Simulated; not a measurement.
**Zn₉AgS₉: course of a relaxation**

Theory: DFT PBE, scalar-relativistic, plane waves, PAW. Run with 420 eV cutoff, 2×2×2 k-mesh, Gaussian smearing of 0.02 eV, no spin polarisation.

What was changed: Ag interstitial, charge +1, atoms relaxed.

In a supercell of 19 atoms the defect feels its periodic images.

Spin polarisation was left out.

Command:

```bash
dft run input.yaml --threads 4 --pin off --max-ram 10240MiB --backend cpu --events-out ev --progress --plain --runs-dir out
```

Input:

```yaml
crystal:
  lattice:
    - [0.0, -6.6618213955, 0.0]
    - [5.769306564, -3.3309106977, 0.0]
    - [0.0, -2.2206071318, 9.449287567]
  atoms:
    - { symbol: Zn, position: [0.6667007604, 0.6666666667, 0.9998977187] }
    - { symbol: Zn, position: [0.3333674271, 0.3333333333, 0.9998977187] }
    - { symbol: Zn, position: [3.40938e-05, 1.0, 0.9998977187] }
    - { symbol: Zn, position: [0.4444128216, 0.6666666667, 0.6667615352] }
    - { symbol: Zn, position: [0.1110794883, 0.3333333333, 0.6667615352] }
    - { symbol: Zn, position: [0.7777461549, 0.0, 0.6667615352] }
    - { symbol: Zn, position: [0.2221345805, 0.6666666667, 0.3335962584] }
    - { symbol: Zn, position: [0.8888012472, 0.3333333333, 0.3335962584] }
    - { symbol: Zn, position: [0.5554679139, 1.0, 0.3335962584] }
    - { symbol: S, position: [0.5833715588, 0.6666666667, 0.2498853235] }
    - { symbol: S, position: [0.2500382255, 0.3333333333, 0.2498853235] }
    - { symbol: S, position: [0.9167048922, 0.0, 0.2498853235] }
    - { symbol: S, position: [0.1388135681, 0.6666666667, 0.5835592957] }
    - { symbol: S, position: [0.8054802348, 0.3333333333, 0.5835592957] }
    - { symbol: S, position: [0.4721469014, 0.0, 0.5835592957] }
    - { symbol: S, position: [0.3612407105, 0.6666666667, 0.9162778686] }
    - { symbol: S, position: [0.0279073771, 0.3333333333, 0.9162778686] }
    - { symbol: S, position: [0.6945740438, 1.0, 0.9162778686] }
    - { symbol: Ag, position: [0.3036156248, -0.0267764648, 0.1182765233] }
total_charge: 1
basis:
  ecutwfc: 420
  xc_grid: 2
kpoints:
  mp_grid: { grid: [2, 2, 2], shift: [0.0, 0.0, 0.0] }
hamiltonian:
  xc: pbe
scf:
  occupations: { method: gaussian, width: 0.02 }
output:
  forces: true
  stress: false
  eigenvalues: true
relax:
  adjacent_minimum: "off"
  f_tol: 0.02
  max_steps: 60
```

F is the free energy.

Steps:

```tsv
step	F − F(1) (eV)	largest force component (eV/Å)
1	0.0000	1.518
2	-0.4401	0.761
3	-0.5591	0.142
4	-0.5663	0.021
5	-0.5665	0.002
```

Relaxed structure:

```cif
data_structure
_symmetry_space_group_name_H-M 'P 1'
_symmetry_Int_Tables_number 1
_cell_length_a 6.6618
_cell_length_b 6.6618
_cell_length_c 9.7067
_cell_angle_alpha 83.432
_cell_angle_beta 76.775
_cell_angle_gamma 60.000
_cell_volume 363.17
loop_
_atom_site_label
_atom_site_type_symbol
_atom_site_fract_x
_atom_site_fract_y
_atom_site_fract_z
_atom_site_occupancy
Zn1 Zn 0.69267 0.64153 0.99382 1
Zn2 Zn 0.33557 0.35569 0.99387 1
Zn3 Zn 0.97955 0.99862 0.99351 1
Zn4 Zn 0.44670 0.66624 0.66198 1
Zn5 Zn 0.11435 0.33098 0.66196 1
Zn6 Zn 0.77814 0.99862 0.66230 1
Zn7 Zn 0.21940 0.66932 0.34340 1
Zn8 Zn 0.89015 0.32779 0.34338 1
Zn9 Zn 0.54942 0.99853 0.34112 1
S1 S 0.59106 0.65645 0.25277 1
S2 S 0.24896 0.34065 0.25279 1
S3 S 0.90875 0.99855 0.25281 1
S4 S 0.13787 0.66580 0.58752 1
S5 S 0.80506 0.33143 0.58750 1
S6 S 0.47186 0.99860 0.58463 1
S7 S 0.36340 0.67473 0.91182 1
S8 S 0.03955 0.32249 0.91181 1
S9 S 0.68682 0.99862 0.91225 1
Ag1 Ag 0.29437 0.99858 0.11897 1
```

The run converged. It took 26 s on 4 threads of Arm Neoverse V2, on a shared host, peak memory 1.2 GiB.